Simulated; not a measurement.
## Field gradients of AlHO2 from run to run

Cell of run 1: a computed structure from the Materials Project (it need not be an observed phase).

Space group Pnma (No. 62); a = 9.3871, b = 2.8380, c = 4.3860 Å.

| site | Wyckoff | site symmetry | x | y | z |
| --- | --- | --- | --- | --- | --- |
| Al | 4c | .m. | 0.3566 | 0.2500 | 0.4506 |
| H | 4c | .m. | 0.5909 | 0.2500 | 0.0894 |
| O9 | 4c | .m. | 0.6977 | 0.2500 | 0.7950 |
| O13 | 4c | .m. | 0.5547 | 0.2500 | 0.3042 |

One atom of each set is listed.

Relaxed positions (PBE, cell held):

Al (0.3573, 0.2500, 0.4497)
H (0.5931, 0.2500, 0.0855)
O9 (0.6962, 0.2500, 0.7997)
O13 (0.5553, 0.2500, 0.3027)

All runs are DFT with the program (plane waves and PAW, scalar-relativistic unless spin–orbit coupling is named, Γ-centred meshes, Fermi–Dirac smearing where given) in this cell.

Run 1: PBE, atoms as given; 420 eV, 3×8×5 k-points, smearing 0.02 eV.
Run 2: PBE, atoms relaxed; 420 eV, 3×8×5 k-points, smearing 0.02 eV.
Run 3: r2SCAN, at the relaxed atoms; 500 eV, 3×8×5 k-points, smearing 0.02 eV.
Run 4: PBEsol, at the relaxed atoms; 420 eV, 3×8×5 k-points, smearing 0.02 eV.

```json
{"run": "1", "Al V_zz (η)": "0.76 (0.69)", "H V_zz (η)": "2.69 (0.02)", "O9 V_zz (η)": "-2.95 (0.46)", "O13 V_zz (η)": "8.07 (0.12)"}
{"run": "2", "Al V_zz (η)": "?", "H V_zz (η)": "?", "O9 V_zz (η)": "?", "O13 V_zz (η)": "?"}
{"run": "3", "Al V_zz (η)": "0.70 (0.64)", "H V_zz (η)": "2.19 (0.03)", "O9 V_zz (η)": "-2.73 (0.54)", "O13 V_zz (η)": "8.04 (0.11)"}
{"run": "4", "Al V_zz (η)": "0.69 (0.68)", "H V_zz (η)": "2.37 (0.02)", "O9 V_zz (η)": "-2.69 (0.54)", "O13 V_zz (η)": "7.32 (0.13)"}
```

V_zz in 10²¹ V/m².

Task: Estimate the row of run 2.

Result: Al: 0.71 (0.66); H: 2.30 (0.02); O9: -2.78 (0.55); O13: 7.72 (0.12). It lies nearest to run 3, from whose tensors on these sites it differs by 0.32 at most (largest principal value of the difference, on O13). Taken one at a time, the functional (between the two that differ most) moves the tensors on these sites by up to 0.72 (largest principal value of the change, on O13), the positions of the atoms (as given or relaxed) by 0.39 (H).

With these PAW files V_zz is typically within 2 to 3 % of all-electron values, but misses above 10 % occur on Al. In runs 1, 3, 4 the atoms aren't at the calculated equilibrium (largest force 0.30, 0.36, 0.29 eV/Å). The cell isn't the equilibrium one in runs 1, 2 (calculated pressure 8, 6 GPa), and the entry's cell may itself be off.

Run times: 4 timed runs behind this (inputs of 16 atoms) took 9.6 to 56 s of wall time each, on one thread of Intel Xeon Platinum 8375C (Ice Lake). Launch command: `dft run input.yaml --threads 1 --pin off --max-ram 2560MiB --backend cpu --events-out ev --progress --plain --runs-dir out`. The hosts were shared, and the program was a development build.
